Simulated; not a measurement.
**YbI2: the effect of functional**

Crystal: YbI2.

```
Yb I
1.0
     4.49570    0.00000    0.00000
    -2.24785    3.89339    0.00000
     0.00000    0.00000    7.69703
Yb I
1 2
Direct
  0.00000 0.00000 0.00000
  0.66667 0.33333 0.23088
  0.33333 0.66667 0.76912
```

The cell comes from a database or a generator and needn't be the stable form of this composition.

Alike in all runs:

```yaml
Program: an electronic-structure code
Task: projected density of states
Potentials_or_basis: built-in PAW
k_mesh: 4 × 4 × 2
Occupations: fermi-dirac, width 0.05 eV
Spin: collinear spin, ferromagnetic start
Starting_moments: "[1.0, 0.0, 0.0] μB"
```

Q: One run gave: gap on the mesh 1.06 eV; pressure -0.3 GPa; largest force 0.02 eV/Å. Which functional did it use?
A. r2SCAN
B. PBEsol
C. LDA

A: A.

| functional | cutoff | gap on the mesh (eV) | pressure (GPa) | largest force (eV/Å) |
| --- | --- | --- | --- | --- |
| LDA | 420 eV | 0.87 | -2.3 | 0.34 |
| PBEsol | 420 eV | 0.85 | -1.2 | 0.19 |
| r2SCAN | 500 eV | 1.06 | -0.3 | 0.02 |

Caveats: spin-orbit coupling is left out, which moves the levels of the heavy elements; without U or exact exchange the f levels are misplaced, which can shift volumes; the PAW data sets come from PBE, with cores solved anew for the run's functional, which leaves a small shift of forces and pressure; the density of states is complete only up to the lowest level of the last band computed; this functional lacks dispersion, which binds the layers, so the pressure and a relaxed spacing across them are unreliable (some runs); the magnetic or orbital state may not be the lowest (some runs).

A k mesh can miss the band edges.

Not every run made on this cell is shown here.

Timing: 3 timed runs behind this (inputs of 3 atoms) took 6.8 to 18 s of wall time each, on 2 threads of Arm Neoverse V2. Launch command: `dft run input.yaml --threads 2 --pin off --max-ram 5632MiB --backend cpu --events-out ev --progress --plain --runs-dir out`. The hosts were shared, and the program was a development build.
